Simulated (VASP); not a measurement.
This VASP 6.6.1 run on SrFeO3 needs a look.

File INCAR:

```
PREC = Accurate ; ENCUT = 520
EDIFF = 1E-6 ; ISMEAR = -1
SIGMA = 0.05 ; LREAL = F
LASPH = T ; NELM = 2
ALGO = Normal ; ISIF = 2
LWAVE = F ; LCHARG = T
ISPIN = 2 ; MAGMOM = 0 3 0 0 0
LORBIT = 11 ; LMAXMIX = 4
GGA = PS ; LELF = T
LVHAR = T
```

File KPOINTS:

```
regular mesh
0
Gamma
  5 5 5
```

File POSCAR:

```
SrFeO3
1.0
    3.8288137933      0.0000000000      0.0000000000
    0.0000000000      3.8288137933      0.0000000000
    0.0000000000      0.0000000000      3.8288137933
Sr Fe O
1 1 3
Direct
    0.0000000000      0.0000000000      0.0000000000
    0.5000000000      0.5000000000      0.5000000000
    0.5000000000      0.5000000000      0.0000000000
    0.5000000000      0.0000000000      0.5000000000
    0.0000000000      0.5000000000      0.5000000000
```

Potentials or basis: VASP PAW PBE potentials, release 64 (Sr_sv, Fe, O).

Launch:

```console
$ cat potpaw_PBE.64/Sr_sv/POTCAR potpaw_PBE.64/Fe/POTCAR potpaw_PBE.64/O/POTCAR > POTCAR
$ mpirun -np 1 vasp_std > vasp.out
```

OUTCAR:

```text
PREC = Accurate
   ENCUT = 520
   EDIFF = 1E-6
   ISMEAR = -1
   LREAL = F
   LASPH = T
   NELM = 2
   ISIF = 2
   ISPIN = 2
   LORBIT = 11
   GGA = PS

 ion  position               nearest neighbor table
   1  0.000  0.000  0.000-   3 2.71   4 2.71   5 2.71   4 2.71   5 2.71   3 2.71   5 2.71   5 2.71
                             3 2.71   4 2.71   4 2.71   3 2.71   2 3.32   2 3.32   2 3.32   2 3.32
   2  0.500  0.500  0.500-   3 1.91   4 1.91   5 1.91   3 1.91   4 1.91   5 1.91   1 3.32   1 3.32
                             1 3.32   1 3.32   1 3.32   1 3.32   1 3.32   1 3.32
   3  0.500  0.500  0.000-   2 1.91   2 1.91   1 2.71   1 2.71   1 2.71   1 2.71
   4  0.500  0.000  0.500-   2 1.91   2 1.91   1 2.71   1 2.71   1 2.71   1 2.71
   5  0.000  0.500  0.500-   2 1.91   2 1.91   1 2.71   1 2.71   1 2.71   1 2.71

[... 762 lines left out ...]
      1.91441      1.91441      1.91441         0.000000      0.000000      0.000000
      1.91441      1.91441      0.00000         0.000000      0.000000      0.000000
      1.91441      0.00000      1.91441         0.000000      0.000000      0.000000
      0.00000      1.91441      1.91441         0.000000      0.000000      0.000000
 -----------------------------------------------------------------------------------
    total drift:                                0.000000      0.000000      0.000000

  FREE ENERGIE OF THE ION-ELECTRON SYSTEM (eV)
  ---------------------------------------------------
  free  energy   TOTEN  =       -14.4852840249 eV

  energy  without entropy=      -14.4685244899  energy(sigma->0) =      -14.47690426

 total charge

# of ion       s       p       d       tot
------------------------------------------
    1        2.062   5.708   0.449   8.220
    2        0.440   0.772   4.877   6.089
    3        1.703   3.405   0.000   5.108
    4        1.703   3.405   0.000   5.108
    5        1.703   3.405   0.000   5.108
--------------------------------------------------
tot          7.613  16.694   5.326  29.632

 magnetization (x)

# of ion       s       p       d       tot
------------------------------------------
    1       -0.000   0.016   0.011   0.027
    2        0.013   0.040   2.725   2.778
    3        0.002  -0.005   0.000  -0.004
    4        0.002  -0.005   0.000  -0.004
    5        0.002  -0.005   0.000  -0.004
--------------------------------------------------
tot          0.019   0.039   2.736   2.794
```

On the terminal:

```text
POSCAR found type information on POSCAR SrFeO
[... 33 lines left out ...]
 -----------------------------------------------------------------------------
```

What happened, and what is wrong with the input?

No converged result was reached. The input holds a flaw that was put in on purpose: too few electronic steps (NELM = 2).

Run times: of two timed runs behind this (inputs of 5 atoms; 1 unconverged or failed), the shorter lasted 4 s of wall time and the longer 17 s, on one MPI rank of Intel Xeon 6975P-C (Granite Rapids). The hosts were shared with other jobs, which can slow a run.
